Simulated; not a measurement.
Computed properties of Ba3MgTa2O9 (P-3m1)

All numbers come from an electronic-structure code. The values are computed, non-magnetic, and not measurements.

The cell is Ba3MgTa2O9 (P-3m1) from a database of computed structures; cell and atoms were relaxed with r2SCAN. Space group P-3m1 (No. 164), trigonal; a = 5.781 Å, c = 7.103 Å in the conventional setting, 13.70 Å³ an atom. Around Ba lie 12 O at 2.89–2.91 Å; around Ba lie 12 O at 2.88–2.89 Å; around Mg lie 6 O at 2.12 Å; around Ta lie 6 O at 1.93–2.09 Å; around O lie 1 Ta at 1.93 Å and 1 Mg at 2.12 Å and 4 Ba at 2.88–2.90 Å; around O lie 2 Ta at 2.09 Å and 4 Ba at 2.89–2.91 Å.

```yaml
crystal:
  lattice:
    - [5.78052, 0.00000, 0.00000]
    - [-2.89026, 5.00608, 0.00000]
    - [0.00000, 0.00000, 7.10270]
  atoms:
    - { symbol: Ba, position: [0.33333, 0.66667, 0.66376] }
    - { symbol: Ba, position: [0.00000, 0.00000, 0.00000] }
    - { symbol: Ba, position: [0.66667, 0.33333, 0.33624] }
    - { symbol: Mg, position: [0.00000, 0.00000, 0.50000] }
    - { symbol: Ta, position: [0.33333, 0.66667, 0.17704] }
    - { symbol: Ta, position: [0.66667, 0.33333, 0.82296] }
    - { symbol: O, position: [0.82809, 0.17191, 0.67521] }
    - { symbol: O, position: [0.82809, 0.65617, 0.67521] }
    - { symbol: O, position: [0.34383, 0.17191, 0.67521] }
    - { symbol: O, position: [0.65617, 0.82809, 0.32479] }
    - { symbol: O, position: [0.17191, 0.34383, 0.32479] }
    - { symbol: O, position: [0.17191, 0.82809, 0.32479] }
    - { symbol: O, position: [0.50000, 0.00000, 0.00000] }
    - { symbol: O, position: [0.00000, 0.50000, 0.00000] }
    - { symbol: O, position: [0.50000, 0.50000, 0.00000] }
```

Relaxed lattice by functional, symmetry kept:
```csv
functional,k mesh,a (Å),c (Å),volume (Å³/atom)
PBE,6×6×4,5.823,7.155,14.01
r2SCAN,6×6×4,5.781,7.103,13.70
```

Gaps on the r2SCAN cell, each the least over its mesh and the special points:
```tsv
level	k mesh	gap (eV)	kind	edges	least direct gap (eV)
PBE	6×6×4	3.45	indirect	A → Γ	3.62
PBE+SOC	6×6×4	3.37	indirect	A → Γ	3.50
r2SCAN	6×6×4	3.89	indirect	A → Γ	4.07
HSE06	6×6×2	4.89	indirect	A → Γ	5.07
PBE0	6×6×2	5.64	indirect	A → Γ	5.82
```
PBE: smearing of 0.02 eV; the others have fixed occupations.
Wave cutoffs: 420 eV, 500 eV (r2SCAN).

With HSE06 the valence top lies at A and the conduction bottom at Γ, 4.89 eV higher; the smallest vertical gap, at Γ, is 5.07 eV. Spin-orbit coupling changes the PBE gap by -0.08 eV, to 3.37 eV.

r2SCAN covers 31 % of the step from PBE to HSE06. For gaps to 0.1 eV, spin-orbit coupling (up to 0.12 eV here) has to be included. All these functionals give a gap of the same kind, indirect.

r2SCAN (ground state on 6×6×4): ε∞: 4.29 along x and y, 4.19 along z. Born charges, averaged over directions: Ba +2.73 to +2.78, Mg +2.75, Ta +6.33, O -2.87 to -2.52 e. The program notes that the ground state's band table doesn't vouch for all the bands that the response reads.

Only the levels marked +SOC include spin-orbit coupling.

The meshes of the hybrids are coarse, so their gaps aren't converged to the digits shown.

Timing: 8 timed runs behind this (inputs of 15 atoms) needed 50 s to 5.9 min of wall time each (median 94 s), on one NVIDIA H100 GPU, with 2 threads of AMD EPYC 7R13 (Zen 3). Of these: r2SCAN single point, 50 s; PBE band structure, 89 s; r2SCAN relaxation, 90 s; PBE relaxation, 97 s; PBE0 single point, 5.3 min; HSE06 single point, 5.9 min. The times give a sense of scale, and aren't a controlled comparison. The hosts were shared, and the program was a development build.
